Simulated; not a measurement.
# SrNi2As2: the effect of fixed moment

The system is SrNi2As2.

```
Sr As Ni
1.0
    -2.03663    2.03663    5.49560
     2.03663   -2.03663    5.49560
     2.03663    2.03663   -5.49560
Sr As Ni
1 2 2
Direct
  0.00000 0.00000 0.00000
  0.35473 0.35473 0.00000
  0.64527 0.64527 0.00000
  0.25000 0.75000 0.50000
  0.75000 0.25000 0.50000
```

The cell is a database's computed one.

Alike in all runs:

| Quantity | Value |
| --- | --- |
| Program | unnamed code |
| Task | single point |
| Functional | PBE |
| Potentials or basis | built-in PAW |
| Cutoff | 420 eV (not typed: the program's choice for these potentials) |
| k mesh | 8 × 8 × 8 |
| Occupations | fermi-dirac, width 0.05 eV |

```tsv
fixed moment	spin	starting moments	energy over the lowest run (meV/atom)	pressure (GPa)	largest force (eV/Å)
0	collinear spin, program default start	-	0.0	2.4	0.33
0.5	collinear spin, ferromagnetic start	[0.0, 0.0, 0.0, 0.25, 0.25] μB	5.9	2.5	0.39
1	collinear spin, ferromagnetic start	[0.0, 0.0, 0.0, 0.5, 0.5] μB	21.3	2.7	0.48
1.5	collinear spin, ferromagnetic start	[0.0, 0.0, 0.0, 0.75, 0.75] μB	45.9	3.1	0.57
2	collinear spin, ferromagnetic start	[0.0, 0.0, 0.0, 1.0, 1.0] μB	82.0	3.6	0.67
2.5	collinear spin, ferromagnetic start	[0.0, 0.0, 0.0, 1.25, 1.25] μB	?	?	?
3	collinear spin, ferromagnetic start	[0.0, 0.0, 0.0, 1.5, 1.5] μB	197.0	5.2	0.99
4	collinear spin, ferromagnetic start	[0.0, 0.0, 0.0, 2.0, 2.0] μB	386.1	7.5	1.25
```

Problem. What does the run with fixed moment 2.5 give?

Solution. Energy over the lowest run 130.6 meV/atom; pressure 4.3 GPa; largest force 0.82 eV/Å.

Worked out: A parabola through the other rows of the energy over the lowest run, of slope 122 meV/atom per unit of fixed moment there, gives 137.3 meV/atom, against the run's 130.6. A parabola through the other rows of the pressure, of slope 1.6 GPa per unit of fixed moment there, gives 4.3 GPa, against the run's 4.3. A parabola through the other rows of the largest force, of slope 0.262 eV/Å per unit of fixed moment there, gives 0.81 eV/Å, against the run's 0.82.

Caveats: the total moment is fixed, so each spin has its own Fermi level; the thresholds are loose for stress; forces of over 1 eV/Å show positions far from the minimum, so gaps and moduli don't describe the material at rest (some runs).

Time and hardware: 8 timed runs behind this (PBE single point; inputs of 5 atoms) took 25 to 55 s of wall time each (median 44 s), on 2 threads of Arm Neoverse N1. Launch command: `dft run input.yaml --threads 2 --pin off --max-ram 5632MiB --backend cpu --events-out ev --progress --plain --runs-dir out`. The hosts were shared, so the times are rough. The program was a development build.
